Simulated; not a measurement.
Input of a run:

input.yaml

```yaml
crystal:
  lattice:
    - [4.1014, 0.0, 0.0]
    - [-2.0507, 3.5519165911, 0.0]
    - [0.0, 0.0, 5.4405]
  atoms:
    - { symbol: Pt, position: [0.0, 0.0, 0.5] }
    - { symbol: Pt, position: [0.0, 0.0, 0.0] }
    - { symbol: Sn, position: [0.6666666667, 0.3333333333, 0.75] }
    - { symbol: Sn, position: [0.3333333333, 0.6666666667, 0.25] }
hamiltonian:
  xc: r2scan
  pseudopotentials: { kind: paw }
kpoints:
  mp_grid: { grid: [8, 8, 5] }
scf:
  occupations: { method: fermi_dirac, width: 0.05 }
output:
  forces: true
  stress: true
  eigenvalues: true
  write_density: true
  write_potential: true
  elf: true
  volumetric_format: npy
relax:
  f_tol: 0.01
  max_steps: 40
  cell: { stress_tol: 0.05, p_target: 10.0 }
```

Potentials or basis: built-in PAW.

The run is started by

```bash
$ dft run input.yaml --threads 2 --pin off --max-ram 5632MiB --backend cpu --events-out ev --progress --plain --runs-dir out
```

(1) What does it give for the space group after relaxing (to 0.05 Å)?

(2) Estimate the band gap on the k mesh.

(3) What does it give for the relaxed volume?

(4) Predict the relaxed cell.

Results:

(1) P6_3/mmc (No. 194).

(2) none (metal or under the smearing width).

(3) 19.13 Å³/atom.

(4) a = 4.048 Å, b = 4.048 Å, c = 5.392 Å, α = 90.00°, β = 90.00°, γ = 120.00°.

Caveat: the PAW data sets come from PBE, with cores solved anew for the run's functional, which leaves a small shift of forces and pressure.

Time and hardware: the r2SCAN cell relaxation behind this (4 atoms in its input) took 35 s (wall time) on 2 threads of Arm Neoverse V2, with a peak memory of 0.58 GiB. The host was shared, so the time is rough. The program was a development build.
